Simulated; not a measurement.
## Zr: stiffness from a series of strains

```yaml
crystal:
  lattice:
    - [-1.81000, 1.81000, 1.81000]
    - [1.81000, -1.81000, 1.81000]
    - [1.81000, 1.81000, -1.81000]
  atoms:
    - { symbol: Zr, position: [0.00000, 0.00000, 0.00000] }
```

The geometry is COD entry 9008559, unchecked; take it as a test cell.

Method: DFT, PBEsol, all-electron LAPW, scalar-relativistic.

Sampling and basis: a Γ-centred 14×14×14 k mesh, Fermi–Dirac smearing of 0.08 eV, basis error target 0.5 meV/atom, no spin polarisation.

The strain is applied along the Cartesian axes of the cell as listed (the other components stay zero). Fractional coordinates are held (clamped ions).

σ is the change of stress from the unstrained cell, whose pressure is -6.67 GPa (positive in compression); in σ tension is positive, so slopes are stress–strain coefficients at that pressure. In a metal the k mesh adds noise.

Only quantities that a quadratic follows smoothly over the whole series are listed; rougher ones are left out.

| εxx = εyy | σzz (GPa) | σxx (GPa) |
| --- | --- | --- |
| -0.0300 | -4.92 | -4.70 |
| -0.0100 | -1.54 | -1.43 |
| 0.0000 | 0.00 | 0.00 |
| 0.0100 | 1.43 | 1.32 |
| 0.0200 | 2.79 | 2.50 |
| 0.0300 | 4.11 | 3.55 |

Task: Fit the series and read off the stiffness at zero strain.

Result: Least-squares fits y = p0 + p1 x + p2 x² to the rows give σzz (GPa): p1 = 150, p2 = -440; σxx (GPa): p1 = 138, p2 = -650. So 2 C12 = 150 GPa and C11 + C12 = 138 GPa.

Task: One run, at εxx = εyy = -0.0200, is withheld. Predict its row.

Result: The fits give -3.19, -3.00; the run gave -3.19, -2.98.

Run times: 7 timed runs behind this took 10 to 17 s of wall time each (median 14 s), on one thread of Arm Neoverse V1 or Arm Neoverse V2. Launch command: `dft run input.yaml --threads 1 --pin off --max-ram 3072MiB --backend cpu --events-out ev --progress --plain --runs-dir out`. The hosts were shared with other jobs. The program was a development build.
